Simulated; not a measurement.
# Cold compression of NbB₂

```
Nb B
1.0
     3.11109    0.00000    0.00000
    -1.55555    2.69429    0.00000
     0.00000    0.00000    3.34521
Nb B
1 2
Direct
  0.00000 0.00000 0.00000
  0.33333 0.66667 0.50000
  0.66667 0.33333 0.50000
```

The base volume is that of a database entry, so it needn't be at zero pressure; the structure needn't be the stable phase, at rest or compressed.

Its volume is scaled at fixed shape and fractional positions.

All numbers are PBE results (scalar-relativistic) from the program, with a Γ-centred 13×13×11 k mesh, Fermi–Dirac smearing of 0.05 eV, no spin polarisation. Methods: LAPW: all electrons, basis error target 1 meV/atom; PAW: frozen-core files, cutoff 420 eV; crystal datasets: all electrons, by PAW datasets that the program makes for each cell.

Energies are extrapolated to zero smearing and count from the unscaled cell; pressure is positive in compression; gaps take the mesh and a band path. No temperature or zero-point motion is included.

```csv
V/V0,V (Å³/atom),P LAPW (GPa),ΔE LAPW (eV/atom),P PAW − LAPW (GPa),ΔE PAW − LAPW (meV/atom)
1.00,9.35,?,0.000,0.01,0.0
0.85,7.94,61.1,0.224,-0.01,0.0
0.60,5.61,388.1,2.947,0.15,1.1
0.40,3.74,1463,12.323,-2.62,-4.3
```

Task: What belongs in the row "1.00", column "P LAPW (GPa)"?

Result: -1.83.

Task: At the smallest volume, how far do crystal datasets lie from LAPW in pressure?

Result: crystal datasets: +0.01 GPa, on a LAPW pressure of 1463 GPa.

Task: How do the Löwdin populations by LAPW change from the unscaled cell to the last row?

Result: Nb 4s 1.92 → 1.79, Nb 4p 5.98 → 5.83, Nb 4d 4.15 → 4.96, B 1s 1.99 → 1.95, B 2s 0.72 → 0.48 electrons an atom. These are projections on the shells that the free atoms fill; 0.03 e a cell lies outside them at the start and 0.10 e at the end.

Time and hardware: 9 timed runs behind this (inputs of 3 atoms) took 4.8 to 37 s of wall time each (median 18 s), on one thread of Arm Neoverse V1. Launch command: `dft run input.yaml --threads 1 --pin off --max-ram 3072MiB --backend cpu --events-out ev --progress --plain --runs-dir out`. The hosts were shared, and the program was a development build.
